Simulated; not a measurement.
# Al₂Os: course of a relaxation

Theory: DFT PBEsol, scalar-relativistic, plane waves, PAW. Settings: 420 eV cutoff, 12×12×4 k-mesh, Gaussian smearing of 0.02 eV, no spin polarisation.

What was changed: uniaxial strain along a, with b, c and atoms relaxed: -1.5 %.

Spin–orbit coupling is left out, which can shift energies with elements as heavy as these.

Input:

```yaml
crystal:
  lattice:
    - [3.1081559026, 0.0, 0.0]
    - [0.0, 3.1673213069, 0.0]
    - [0.0, 0.0, 8.3280632725]
  atoms:
    - { symbol: Al, position: [0.0, 0.0, 0.3385357275] }
    - { symbol: Al, position: [0.5, 0.5, 0.1614642725] }
    - { symbol: Al, position: [0.5, 0.5, 0.8385357275] }
    - { symbol: Al, position: [0.0, 0.0, 0.6614642725] }
    - { symbol: Os, position: [0.0, 0.0, 0.0] }
    - { symbol: Os, position: [0.5, 0.5, 0.5] }
basis:
  ecutwfc: 420
kpoints:
  mp_grid: { grid: [12, 12, 4] }
hamiltonian:
  xc: pbesol
scf:
  occupations: { method: gaussian, width: 0.02 }
output:
  forces: true
  stress: true
  eigenvalues: true
relax:
  adjacent_minimum: "off"
  f_tol: 0.008
  max_steps: 40
  cell: { stress_tol: 0.05, fix: [a, angles] }
```

F is the free energy. Steps run on the plane waves of an earlier cell, but the last one, and at times one on the way, on a freshly chosen basis, so a repeated geometry can differ a little in energy. The held parts of the cell keep their stress, so P needn't end at zero.

Steps:

```
step F − F(1) (eV) largest force component (eV/Å) V (Å³/atom) P (GPa)
   1         0.0000                           0.053       13.664     1.55
   2        -0.0001                           0.022       13.680     1.41
   3        -0.0003                           0.002       13.675     1.46
   4        -0.0003                           0.002       13.675     1.46
```

Relaxed structure:

```xyz
6
Lattice="3.1082 0.0000 0.0000 0.0000 3.1705 0.0000 0.0000 0.0000 8.3263" Properties=species:S:1:pos:R:3 pbc="T T T"
Al    0.0000    0.0000    2.8210
Al    1.5541    1.5852    1.3422
Al    1.5541    1.5852    6.9841
Al    0.0000    0.0000    5.5053
Os    0.0000    0.0000    0.0000
Os    1.5541    1.5852    4.1631
```

It takes space group Immm (No. 71, orthorhombic). The conventional cell has a = 3.108 Å, b = 3.170 Å, c = 8.326 Å, α = 90.00°, β = 90.00°, γ = 90.00°. Around Al (site symmetry mm2) lie 5 Os at 2.59 to 2.82 Å and 5 Al at 2.67 to 2.68 Å. Os (site symmetry mmm) is surrounded by 10 Al at 2.59 to 2.82 Å.

The run converged. The run took roughly 80 core-seconds.